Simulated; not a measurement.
# CoPd (R-3m): a series of runs

Aim: see how the results for CoPd move with the level of theory and the settings. Levels: PBEsol, PBEsol+D3(BJ), PBEsol+D3(BJ)-ATM, PBEsol+D4. Tasks: relaxation of cell and atoms.

All numbers are computed with an electronic-structure code; they aren't measurements. Logs are shortened: lines on timing, memory, paths and dates and some standing lists are left out, and cuts for length are marked.

### Step 1. Starting point

The structure is trigonal, space group R-3m (No. 166). The conventional cell has a = 2.692 Å, b = 2.692 Å, c = 12.882 Å, α = 90.00°, β = 90.00°, γ = 120.00°. Pd (site symmetry -3m) has 6 Co at 2.65 Å and 6 Pd at 2.69 Å as nearest neighbours. Co (site symmetry -3m) has 6 Pd at 2.65 Å and 6 Co at 2.69 Å as nearest neighbours.

The cell comes from a database or a generator and needn't be the stable form of this composition.

### Step 2. Relaxation of cell and atoms, PBEsol, collinear spin, ferromagnetic start

Input file input.yaml:

```yaml
crystal:
  lattice:
    - [1.3459330638, 0.7770748167, 4.2939193827]
    - [-1.3459330638, 0.7770748167, 4.2939193827]
    - [0.0, -1.5541496334, 4.2939193827]
  atoms:
    - { symbol: Pd, position: [0.5, 0.5, 0.5] }
    - { symbol: Co, position: [0.0, 0.0, 0.0], spin: 2.0 }
hamiltonian:
  xc: pbesol
  pseudopotentials: { kind: paw }
magnetization:
  spin_polarized: true
kpoints:
  mp_grid: { grid: [11, 11, 11] }
scf:
  occupations: { method: fermi_dirac, width: 0.05 }
output:
  forces: true
  stress: true
  eigenvalues: true
  write_density: true
  write_potential: true
  elf: true
  volumetric_format: npy
relax:
  f_tol: 0.01
  max_steps: 40
  cell: { stress_tol: 0.05 }
```

Potentials or basis: built-in PAW.

Launch:

```sh
dft run input.yaml --threads 2 --pin off --max-ram 5632MiB --backend cpu --events-out ev --progress --plain --runs-dir out
```

The program printed:

```text
Warning: RAYON_NUM_THREADS=2 ignored (pool sized by the plan → 2); use --threads N
basis.fft_grid_basis auto: the FFT boxes are laid along the combinations [[1, -1, 0], [0, 1, 0], [0, -1, 1]] of the cell's own vectors, 2.692, 4.567 and 2.692 Å long. The dense box has 18×32×18 points. Along the cell's own vectors, as sized, it would have 32×32×32, 3.16 times as many. Of the 12 symmetry operations that the crystal satisfies within crystal.symmetry.tolerance (time reversal apart; of a slab, those that keep its plane) the dense box along the cell's own vectors carries 12, and the one as laid loses 8 of those. basis.fft_grid_basis: typed keeps the cell's own vectors: state it where this run's energies or levels are differenced outside the engine with another run's, or held beside a run that keeps those vectors. Those combinations have planes normal to reciprocal vector 3, as the cell's own vectors have. Each planar average written beside output.write_density, output.write_potential has a row for each plane of the box: 18. The volumetric files lie along those combinations, not along the cell's own vectors: a cube or XSF file states them, and fields.json those of NumPy files.
Engine: dft, aarch64-unknown-linux-gnu
Pseudopotentials: kind: paw
Pseudopotential: Pd, paw, valence charge 18, recommended cutoff 420 eV (normal), Pd.paw
Pseudopotential: Co, paw, valence charge 17, recommended cutoff 420 eV (normal), Co.paw
Functional definition: PBEsol
  exchange = pbesol_x
  correlation = pbesol_c
Crystal: 2 atoms, lattice volume = 26.946 Å³
Basis set: ecut = 420 eV, 537 PW (Γ), FFT grids on a1−a2, a2, −a2+a3, exchange–correlation on 36×64×36 points (8 copies of the dense FFT grid, shifted against one another)
Bands: 23, of which v1, the nominal top of the filled ones, is band 18 counted from 1 (17 counted from 0)
Symmetry: 12 space group operations
Space group: R-3m (ITA 166), of the structure as read, at distance tolerance 3.0e-5 Å
Magnetic group: BNS 166.97 (UNI 1327), of the structure as read, at distance tolerance 3.0e-5 Å
k-points: 146 of 1331
Non-local potential: Pd, projectors of the file, l = 0: 2, l = 1: 2, l = 2: 2, l = 3: 1
Non-local potential: Co, projectors of the file, l = 0: 3, l = 1: 2, l = 2: 3, l = 3: 1
PAW form: soft (Blöchl's): semilocal exchange-correlation on the pseudo side does not see the compensation charge
PAW frozen core: Pd, regenerated for the run's functional, and the local potential with it (the file was generated under x = pbe(κ = 0.804, μ = 0.2195149727645171), c = pbe(β = 0.06672455060314922))
PAW frozen core: Co, regenerated for the run's functional, and the local potential with it (the file was generated under x = pbe(κ = 0.804, μ = 0.2195149727645171), c = pbe(β = 0.06672455060314922))
PAW one-centre angular grid: Pd, 590 points (default); XC on 64 Gauss nodes
PAW one-centre angular grid: Co, 590 points (default); XC on 64 Gauss nodes
Initial density: superposition of atomic densities (chi_scale 0.1, normalization cell)
Starting moments: Σ|m| = 2 μB on 1 of 2 sites
Initial wavefunctions: pseudopotential atomic-orbital guess
Functional: x = pbesol(κ = 0.804, μ = 0.12345679012345678), c = pbesol(β = 0.046)
SCF iter   1: F=—  HF=-12001.224600 eV  |F-HF|=—  |Δ(HF+E_count)|=         —  Δρ=1.49e-1 (↑1.13e-1 ↓1.49e-1)  dr2=3.07e1  dr2_m=1.14e-1  M=1.835 μB ∫|m|=1.917 μB  β_m=0.30  ethr=3.10e-3  ⟨swp⟩=5.5  Hψ=26511  notcnv=0
Mixer restart at iter 1: flushing history
preconditioner: auto → none  [metal: Δε(μ)=0.007 eV  Ē_g=8.964 eV  σ=0.050 eV  W_gap=0.03  n_scr=8 (ndim 8)  ℏωp=31.2 eV  f_vac=0.000  D(μ)=2.22/eV (n_scr^D=28)  sad-step TF]
SCF iter   2: F=—  HF=-11999.900151 eV  |F-HF|=—  |Δ(HF+E_count)|=    1.32e0  Δρ=6.50e-2 (↑3.71e-2 ↓6.50e-2)  dr2=5.33e0  dr2_m=6.20e-2  M=2.043 μB ∫|m|=2.142 μB  β_m=0.38  ethr=3.10e-3  ⟨swp⟩=2.9  Hψ=14830  notcnv=0  defer=48
SCF iter   3: F=—  HF=-11999.367074 eV  |F-HF|=—  |Δ(HF+E_count)|=   5.33e-1  Δρ=3.07e-2 (↑3.07e-2 ↓2.20e-2)  dr2=2.26e-1  dr2_m=7.59e-2  M=2.134 μB ∫|m|=2.258 μB  β_m=0.40  ethr=3.10e-3  ⟨swp⟩=2.9  Hψ=13265  notcnv=0  defer=52
SCF iter   4: F=—  HF=-11999.418645 eV  |F-HF|=—  |Δ(HF+E_count)|=         —  Δρ=3.95e-2 (↑1.15e-2 ↓3.95e-2)  dr2=2.93e-1  dr2_m=1.12e-1  M=2.198 μB ∫|m|=2.361 μB  β_m=0.40  ethr=6.46e-4  ⟨swp⟩=2.7  Hψ=13883  notcnv=0  defer=78
Mixer restart at iter 4: flushing history
SCF iter   5: F=—  HF=-11999.426094 eV  |F-HF|=—  |Δ(HF+E_count)|=   7.45e-3  Δρ=3.72e-2 (↑2.48e-2 ↓3.72e-2)  dr2=1.29e0  dr2_m=1.32e-2  M=2.101 μB ∫|m|=2.262 μB  β_m=0.24  ethr=6.46e-4  ⟨swp⟩=3.2  Hψ=14066  notcnv=0  defer=81  recentre
SCF iter   6: F=—  HF=-11999.396858 eV  |F-HF|=—  |Δ(HF+E_count)|=   2.92e-2  Δρ=2.58e-2 (↑1.02e-2 ↓2.58e-2)  dr2=1.26e-1  dr2_m=6.01e-2  M=2.193 μB ∫|m|=2.364 μB  β_m=0.14  ethr=6.46e-4  ⟨swp⟩=3.4  Hψ=14287  notcnv=0  defer=72
SCF iter   7: F=—  HF=-11999.382889 eV  |F-HF|=—  |Δ(HF+E_count)|=   1.40e-2  Δρ=1.21e-2 (↑7.20e-3 ↓1.21e-2)  dr2=5.14e-3  dr2_m=2.12e-2  M=2.187 μB ∫|m|=2.364 μB  β_m=0.19  ethr=3.61e-4  ⟨swp⟩=2.0  Hψ=9066  notcnv=0  defer=76
SCF iter   8: F=—  HF=-11999.386742 eV  |F-HF|=—  |Δ(HF+E_count)|=         —  Δρ=2.70e-3 (↑1.94e-3 ↓2.70e-3)  dr2=3.60e-3  dr2_m=7.95e-4  M=2.186 μB ∫|m|=2.382 μB  β_m=0.27  ethr=1.47e-5  ⟨swp⟩=2.0  Hψ=12624  notcnv=0  defer=77
Mixer restart at iter 8: flushing history
SCF iter   9: F=—  HF=-11999.386618 eV  |F-HF|=—  |Δ(HF+E_count)|=   1.24e-4  Δρ=2.88e-3 (↑1.16e-3 ↓2.88e-3)  dr2=1.56e-3  dr2_m=7.44e-4  M=2.187 μB ∫|m|=2.386 μB  β_m=0.24  ethr=1.03e-5  ⟨swp⟩=2.2  Hψ=10417  notcnv=0  defer=79
SCF iter  10: F=—  HF=-11999.386574 eV  |F-HF|=—  |Δ(HF+E_count)|=   4.37e-5  Δρ=1.48e-3 (↑1.25e-3 ↓1.48e-3)  dr2=1.65e-5  dr2_m=4.49e-4  M=2.187 μB ∫|m|=2.386 μB  β_m=0.15  ethr=4.44e-6  ⟨swp⟩=1.6  Hψ=7790  notcnv=0  defer=77
SCF iter  11: F=—  HF=-11999.386681 eV  |F-HF|=—  |Δ(HF+E_count)|=   1.07e-4  Δρ=1.26e-3 (↑8.00e-4 ↓1.26e-3)  dr2=3.66e-5  dr2_m=2.56e-4  M=2.186 μB ∫|m|=2.387 μB  β_m=0.27  ethr=4.70e-8  ⟨swp⟩=2.1  Hψ=11002  notcnv=0  defer=77
[... 68 lines left out ...]
SCF iter   9: F=—  HF=-11999.434131 eV  |F-HF|=—  |Δ(HF+E_count)|=  5.04e-10  Δρ=1.28e-7 (↑6.51e-8 ↓1.28e-7)  dr2=9.86e-12  dr2_m=9.03e-13  M=2.171 μB ∫|m|=2.363 μB  β_m=0.91  ethr=1.00e-12  ⟨swp⟩=2.0  Hψ=11725  notcnv=0
SCF iter  10: F=—  HF=-11999.434131 eV  |F-HF|=—  |Δ(HF+E_count)|=  5.46e-12  Δρ=4.57e-8 (↑8.87e-9 ↓4.57e-8)  dr2=8.77e-13  dr2_m=8.26e-14  M=2.171 μB ∫|m|=2.363 μB  β_m=0.96  ethr=1.00e-12  ⟨swp⟩=1.0  Hψ=6716  notcnv=0
SCF iter  11: F=-11999.434131 eV  HF=-11999.434131 eV  |F-HF|=3.64e-12  |Δ(HF+E_count)|=  1.82e-12  Δρ=9.75e-8 (↑1.97e-8 ↓9.75e-8)  dr2=4.75e-12  dr2_m=3.87e-13  M=2.171 μB ∫|m|=2.363 μB  ethr=1.00e-12  ⟨swp⟩=3.2  Hψ=22966  notcnv=0
SCF 5 converged in 11 iterations: F = -11999.434131 eV  dr2 = 4.75e-12
relax step   5: F+E_penalty+E_count = -11999.43413109 eV  Δ(F+E_penalty+E_count) = +8.832e-4 eV  max|allowed force component| = 3.787e-29 eV/Å  Δτ_max = 0.0000 Å  P = -0.010 GPa  Ω = 25.536 Å³  stress off target by 2.30e-2 GPa  SCF on the basis re-selected at this cell (its energy is not comparable with the rows above)  (11 SCF iters)
basis re-selected at this cell: Δ(F+E_penalty+E_count) = +8.832e-4 eV, ΔP = -0.002 GPa vs the last step (what re-selecting the basis moved, of the pressure what is left beyond the Pulay correction that the steps carried, after the strain that the cell walked since its last selection, with what the two solves' SCF thresholds leave and, on support functions, any second-order correction that the steps lacked; it is no measure of the basis error at this ecutwfc). This SCF's stress stands 2.30e-2 GPa from its target on what of the cell is left free (relax.cell.stress_tol is 5.00e-2 GPa) and its largest allowed force component is 3.79e-29 eV/Å (relax.f_tol is 1.00e-2 eV/Å): within both
SCF converged after 11 iterations
Magnetization: 2.1709 μB (18.5855 up, 16.4145 down)
Absolute magnetization: 2.3631 μB (∫|ρ↑−ρ↓|, with the PAW one-centre terms)
Spin contamination: 0.0552 ħ² per cell (⟨S²⟩ above its minimum at these occupations)
Per-site moments (μB) at R_I (Å): [(0.3199597515202511, 1.0759300513887484), (1.9377915667392143, 1.0759300513887484)]
Free energy (F): -11999.434131 eV
Harris-Foulkes:  -11999.434131 eV  (|F-HF|=3.64e-12)
Internal energy: -11999.418532 eV  (E = F + TS)
E sigma→0 (E₀):  -11999.426332 eV
Entropy (-TS):   -0.015599 eV (-7.799 meV/atom)
Fermi energy:    19.633824 eV
--- Per-component energies (eV) ---
  E_band       = -378.847898
  E_kinetic    = 965.570697
  E_local      = -4607.403328  (includes V_loc(G=0)·N_el)
  E_nonlocal   = 676.629402
  E_hartree    = 1909.480476
  E_xc         = -325.203127
  E_vxc        = -415.375958  (∫ρ·V_xc dr)
  E_paw        = -5167.907829  (= ΣΔE_a)
  E_vpaw       = -817.229923  (= ΣTr[D̂ρ^β])
  E_aug_tail   = 0.000238  (compensation charges beyond the density's cutoff)
  E_ewald      = -5451.076004
  E_core_change = 0.490943  (= ΣΔE_core)
  E_smearing   = -0.015599  (= −TS)
  E_closure    = 0.000000  (closes the sum)
  Σ components = -11999.434131   (vs F -11999.434131, Δ=0.00e0)
--- Forces (eV/Å), atoms counted from 1 ---
  atom   1  Pd     0.00000000     0.00000000     0.00000000
  atom   2  Co     0.00000000    -0.00000000    -0.00000000
  max |Σ_I F_I| component: 5.89e-29 eV/Å
--- Stress (GPa, compression-positive) ---
       -0.004219       0.000000       0.000000
        0.000000      -0.004219       0.000000
        0.000000       0.000000      -0.023004
  P = ⅓ Tr σ = -0.0105 GPa (-0.105 kbar)
--- Band table (eV; the first three rows and the last of 292) ---
  k-point 0 ↑: bands = ["-76.2829", "-65.2063", "-39.7688", "-39.5646", "-39.5646", "-31.0049", "-30.6615", "-30.6615", "11.1642", "13.6559", "16.0015", "16.0015", "16.6874", "16.6874", "16.6917", "17.8503", "17.8503", "18.8663", "18.8663", "19.7676", "26.2604", "36.7163", "38.8618"]
  k-point 1 ↑: bands = ["-76.2817", "-65.2013", "-39.7673", "-39.5748", "-39.5671", "-31.0001", "-30.7012", "-30.6711", "11.4479", "13.8606", "15.8649", "16.1792", "16.5331", "16.7597", "16.7603", "17.7538", "17.8846", "17.9208", "18.8006", "20.9853", "26.3471", "36.7607", "38.3517"]
  k-point 2 ↑: bands = ["-76.2782", "-65.1877", "-39.7632", "-39.6021", "-39.5739", "-30.9869", "-30.8069", "-30.6966", "12.2395", "14.3556", "15.6005", "16.0501", "16.6133", "16.8821", "16.9929", "17.0887", "17.6080", "18.0146", "18.6281", "22.6064", "26.7272", "34.3332", "37.5696"]
  k-point 145 ↓: bands = ["-73.9895", "-64.9235", "-37.4863", "-37.3507", "-37.3421", "-30.6862", "-30.4377", "-30.4075", "13.2834", "13.6746", "15.9636", "16.2642", "16.6609", "17.6298", "18.1829", "18.8755", "18.9433", "19.0821", "19.9282", "20.0600", "33.5933", "35.5991", "37.3705"]
--- Relaxed structure (4 steps of the walk, 4 accepted, 1 SCFs on fresh bases) ---
  F+E_penalty+E_count = -11999.43413109 eV   max|allowed force component| = 3.787e-29 eV/Å   (the final SCF, on the basis selected at the relaxed cell)
  cell:  # Å, volume = 25.5359 Å³
    - [1.3194624721204162, 0.761792013464331, 4.234147041562362]
    - [-1.3194624721204162, 0.761792013464331, 4.234147041562362]
    - [-3.004434115057234e-33, -1.523584026928663, 4.234147041562362]
  atoms:
    - { symbol: Pd, position: [0.5, 0.5, 0.5] }
    - { symbol: Co, position: [1.2492736235837705e-34, 7.722984563975349e-35, 6.04167687791755e-35] }
```

Wall time 44 s (2 threads of Arm Neoverse V2, shared host); peak memory 0.44 GiB.

What came out:

| Quantity | Value |
| --- | --- |
| Free energy | -11999.4341 eV |
| Relaxed volume | 12.77 Å³/atom |
| Relaxed cell | a = 4.500 Å, b = 4.500 Å, c = 4.500 Å, α = 34.10°, β = 34.10°, γ = 34.10° |
| Space group after relaxing (to 0.05 Å) | R-3m (No. 166) |
| Energy gained by relaxing | 23.7 meV/atom |
| Ionic steps | 5 |
| Pressure after relaxing | 0.0 GPa |
| Band gap on the k mesh | none (metal or under the smearing width) |
| Net moment | 2.17 μB per cell |
| Absolute moment | 2.36 μB per cell |
| Site moments | Pd +0.32; Co +1.94 μB |

The path:
```
step  energy change (eV)  largest force (eV/Å)  volume (Å³)
   1              0.0000                0.0000        26.95
   2             -0.0467                0.0000        25.29
   3             -0.0482                0.0000        25.56
   4             -0.0482                0.0000        25.54
   5             -0.0473                0.0000        25.54
```

Final structure:
```cif
data_structure
_symmetry_space_group_name_H-M 'P 1'
_symmetry_Int_Tables_number 1
_cell_length_a 4.4999
_cell_length_b 4.4999
_cell_length_c 4.4999
_cell_angle_alpha 34.102
_cell_angle_beta 34.102
_cell_angle_gamma 34.102
_cell_volume 25.54
loop_
_atom_site_label
_atom_site_type_symbol
_atom_site_fract_x
_atom_site_fract_y
_atom_site_fract_z
_atom_site_occupancy
Pd1 Pd 0.50000 0.50000 0.50000 1
Co1 Co 0.00000 0.00000 0.00000 1
```

Caveat: the plane-wave basis is chosen anew once the cell has moved, so the energies of steps on either side of that aren't comparable; the PAW data sets come from PBE, with cores solved anew for the run's functional, which leaves a small shift of forces and pressure.

### Step 3. Relaxation of cell and atoms, PBEsol+D3(BJ), collinear spin, ferromagnetic start

input.yaml, as its differences from that of step 2:

```diff
@@ -11,2 +11,3 @@
   pseudopotentials: { kind: paw }
+  dispersion: d3bj
 magnetization:
@@ -21,6 +22,2 @@
   eigenvalues: true
-  write_density: true
-  write_potential: true
-  elf: true
-  volumetric_format: npy
 relax:
```

Potentials or basis: built-in PAW.

Launch:

```sh
dft run input.yaml --threads 2 --pin off --max-ram 5632MiB --backend cpu --events-out ev --progress --plain --runs-dir out
```

Run time: 46 s. Hardware: 2 threads of Arm Neoverse V2, shared host; peak memory 0.43 GiB.

The run converged. Its results:

* Free energy: -12000.4525 eV
* Relaxed volume: 12.40 Å³/atom
* Relaxed cell: a = 4.455 Å, b = 4.455 Å, c = 4.455 Å, α = 34.12°, β = 34.12°, γ = 34.12°
* Space group after relaxing (to 0.05 Å): R-3m (No. 166)
* Energy gained by relaxing: 57.8 meV/atom
* Ionic steps: 6
* Pressure after relaxing: 0.0 GPa
* Band gap on the k mesh: none (metal or under the smearing width)
* Net moment: 2.16 μB per cell
* Absolute moment: 2.34 μB per cell
* Site moments: Pd +0.33; Co +1.91 μB

The path:
```csv
step,energy change (eV),largest force (eV/Å),volume (Å³)
1,0.0000,0.0000,26.95
2,-0.1117,0.0000,24.39
3,-0.1167,0.0000,24.87
4,-0.1170,0.0000,24.80
5,-0.1170,0.0000,24.80
6,-0.1156,0.0000,24.80
```

Final structure:
```
CELL_PARAMETERS angstrom
1.30680 0.75448 4.19171
-1.30680 0.75448 4.19171
0.00000 -1.50897 4.19171
ATOMIC_POSITIONS crystal
Pd 0.50000 0.50000 0.50000
Co 0.00000 0.00000 0.00000
```

Levels at points of the mesh, in eV from the Fermi level:
Spin up:
| k point | band 15 | band 16 | band 17 | band 18 | band 19 | band 20 | band 21 | band 22 | band 23 |
| --- | --- | --- | --- | --- | --- | --- | --- | --- | --- |
| (0.00, 0.00, 0.00) | -3.00 | -1.78 | -1.78 | -0.74 | -0.74 | 0.10 | 6.89 | 17.11 | 19.35 |
Spin down:
| k point | band 12 | band 13 | band 14 | band 15 | band 16 | band 17 | band 18 | band 19 | band 20 | band 21 |
| --- | --- | --- | --- | --- | --- | --- | --- | --- | --- | --- |
| (0.00, 0.00, 0.00) | -3.44 | -2.01 | -2.01 | -1.62 | -0.26 | -0.26 | 0.15 | 0.81 | 0.81 | 7.50 |

Caveat: the plane-wave basis is chosen anew once the cell has moved, so the energies of steps on either side of that aren't comparable; pairwise dispersion overbinds metals, which lowers pressure and volume; the PAW data sets come from PBE, with cores solved anew for the run's functional, which leaves a small shift of forces and pressure.

(Part 1 of 2 ends here.)
